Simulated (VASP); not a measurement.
# ENCUT (eV) for one kind of calculation, how far the need varies

VASP 6.6.1, band gap with TB-mBJ. Wanted: smallest gap over path and mesh within 0.02 eV; direct gap, path and mesh within 0.02 eV.

Each entry is the loosest tested value from which on all tighter ones lie within half of the tolerance of the tightest run of that material's series.

| Material | Smallest gap over path and mesh: ENCUT (eV) | Direct gap, path and mesh: ENCUT (eV) |
|---|---|---|
| BN (P6_3/mmc) | 400 | 350 |
| SnO₂ (P4_2/mnm) | 400 | 400 |
| AlN (F-43m) | 450 | 450 |
| BeS (F-43m) | 450 | 400 |
| GaN (F-43m) | 520 | 520 |
| SrO (Fm-3m) | 600 | 600 |
| MgO (Fm-3m) | 700 | 700 |
| KF (Fm-3m) | 900 | 900 |

Timing: 8 timed runs behind this (TB-mBJ relaxation; inputs of 2 to 6 atoms) took 4.5 to 31 min of wall time each (median 12 min), on 4 MPI ranks of various AMD EPYC and Intel Xeon processors. The hosts were shared with other jobs.
